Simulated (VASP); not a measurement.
A run of VASP 6.6.1 is set up as follows.

File INCAR:

```
PREC = Accurate
ENCUT = 600
EDIFF = 1E-6
ISMEAR = 0
SIGMA = 0.02
LREAL = False
LASPH = True
NELM = 80
ALGO = Normal
ISIF = 3
LWAVE = False
LCHARG = False
GGA = CA
IBRION = 2
NSW = 100
EDIFFG = -0.005
```

KPOINTS

```
regular mesh
0
Gamma
  8 8 8
```

Contents of POSCAR:

```
TlCl
1.0
    0.0000000000      3.2195507644      3.2195507644
    3.2195507644      0.0000000000      3.2195507644
    3.2195507644      3.2195507644      0.0000000000
Tl Cl
1 1
Direct
    0.0000000000      0.0000000000      0.0000000000
    0.5000000000      0.5000000000      0.5000000000
```

Potentials or basis: VASP PAW LDA potentials, release 64 (Tl_d, Cl).

Launch:

```sh
$ cat potpaw_LDA.64/Tl_d/POTCAR potpaw_LDA.64/Cl/POTCAR > POTCAR
$ mpirun -np 1 vasp_std > vasp.out
```

**Question.** What does it give for the space group after relaxing (to 0.05 Å)?

**Answer.** Fm-3m (No. 225).

**Question.** Estimate the relaxed cell.

**Answer.** a = 4.386 Å, b = 4.386 Å, c = 4.386 Å, α = 60.00°, β = 60.00°, γ = 60.00°.

**Question.** Estimate the relaxed volume.

**Answer.** 29.82 Å³/atom.

Final structure:
```yaml
crystal:
  lattice:
    - [0.00000, 3.10113, 3.10113]
    - [3.10113, 0.00000, 3.10113]
    - [3.10113, 3.10113, 0.00000]
  atoms:
    - { symbol: Tl, position: [0.00000, 0.00000, 0.00000] }
    - { symbol: Cl, position: [0.50000, 0.50000, 0.50000] }
```

Timing: the LDA cell relaxation behind this (2 atoms in its input) took 1.9 min on one MPI rank of AMD EPYC 7R43 (Zen 3). The host was shared with other jobs, which can slow a run.
